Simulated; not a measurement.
**Pressure against volume: BN**

```
B N
1.0
     0.00000    1.80750    1.80750
     1.80750    0.00000    1.80750
     1.80750    1.80750    0.00000
B N
1 1
Direct
  0.00000 0.00000 0.00000
  0.75000 0.75000 0.75000
```

The conventional cell has a = 3.615 Å, b = 3.615 Å, c = 3.615 Å, α = 90.00°, β = 90.00°, γ = 90.00°. B (atom 1) has 4 N at 1.57 Å as nearest neighbours. Around N (atom 2) lie 4 B at 1.57 Å.

The cell is COD entry 9008834, as deposited and not checked against the literature; nothing was relaxed.

Methods: DFT, PBE, all-electron LAPW, scalar-relativistic; DFT, PBE, PAW with the program's default frozen-core files, scalar-relativistic.

For LAPW: a Γ-centred 13×13×13 k mesh, Fermi–Dirac smearing of 0.03 eV, basis error target 1 meV/atom, no spin polarisation. PAW takes a cutoff of 420 eV at this cell. The runs share mesh, smearing and spin set-up. Plane-wave (PAW) pressures include the program's estimate of the Pulay term.

The cell above is scaled evenly, with fractional coordinates and shape held.

```json
{"V/V(cell)": "0.9400", "V (Å³/atom)": "5.551", "P, LAPW (GPa)": "29.55", "P, PAW (GPa)": "29.51", "gap on the k mesh, LAPW (eV)": "4.61", "free energy over the lowest listed, PAW (meV/atom)": "35.1"}
{"V/V(cell)": "0.9600", "V (Å³/atom)": "5.669", "P, LAPW (GPa)": "19.87", "P, PAW (GPa)": "19.85", "gap on the k mesh, LAPW (eV)": "4.59", "free energy over the lowest listed, PAW (meV/atom)": "16.9"}
{"V/V(cell)": "0.9800", "V (Å³/atom)": "5.787", "P, LAPW (GPa)": "11.05", "P, PAW (GPa)": "11.04", "gap on the k mesh, LAPW (eV)": "4.57", "free energy over the lowest listed, PAW (meV/atom)": "5.6"}
{"V/V(cell)": "0.9900", "V (Å³/atom)": "5.846", "P, LAPW (GPa)": "6.95", "P, PAW (GPa)": "6.94", "gap on the k mesh, LAPW (eV)": "4.55", "free energy over the lowest listed, PAW (meV/atom)": "2.2"}
{"V/V(cell)": "1.0000", "V (Å³/atom)": "5.905", "P, LAPW (GPa)": "3.03", "P, PAW (GPa)": "3.03", "gap on the k mesh, LAPW (eV)": "4.54", "free energy over the lowest listed, PAW (meV/atom)": "0.4"}
{"V/V(cell)": "1.0100", "V (Å³/atom)": "5.964", "P, LAPW (GPa)": "-0.72", "P, PAW (GPa)": "-0.71", "gap on the k mesh, LAPW (eV)": "4.53", "free energy over the lowest listed, PAW (meV/atom)": "0.0"}
{"V/V(cell)": "1.0200", "V (Å³/atom)": "6.023", "P, LAPW (GPa)": "?", "P, PAW (GPa)": "?", "gap on the k mesh, LAPW (eV)": "?", "free energy over the lowest listed, PAW (meV/atom)": "?"}
{"V/V(cell)": "1.0400", "V (Å³/atom)": "6.141", "P, LAPW (GPa)": "-10.96", "P, PAW (GPa)": "-10.93", "gap on the k mesh, LAPW (eV)": "4.50", "free energy over the lowest listed, PAW (meV/atom)": "6.6"}
{"V/V(cell)": "1.0600", "V (Å³/atom)": "6.260", "P, LAPW (GPa)": "-17.03", "P, PAW (GPa)": "-17.00", "gap on the k mesh, LAPW (eV)": "4.47", "free energy over the lowest listed, PAW (meV/atom)": "16.9"}
```

Problem. Fill in the row V/V(cell) = 1.0200.

Solution. P, LAPW (GPa) = -4.29, P, PAW (GPa) = -4.28, gap on the k mesh, LAPW (eV) = 4.52, free energy over the lowest listed, PAW (meV/atom) = 0.9.

Problem. What do Birch–Murnaghan fits to the pressures give?

Solution. LAPW: V0 = 5.95 Å³/atom, B0 = 372 GPa, B0′ = 3.7; PAW: V0 = 5.95 Å³/atom, B0 = 371 GPa, B0′ = 3.7.

PAW's V0 lies 0.00 % from the all-electron value and its B0 -0.2 %. Symmetry fixes shape and coordinates here, so this is the relaxed modulus.

Cost: 18 timed runs behind this (inputs of 2 atoms) needed 1.9 to 30 s of wall time each (median 8.4 s), on one thread of Intel Xeon Platinum 8259CL (Skylake/Cascade Lake), where recorded. Launch command of the longest: `dft run input.yaml --threads 1 --pin off --max-ram 2048MiB --backend cpu --events-out ev --progress --plain --runs-dir out`. Some hosts were shared, so the times are rough. The program was a development build.
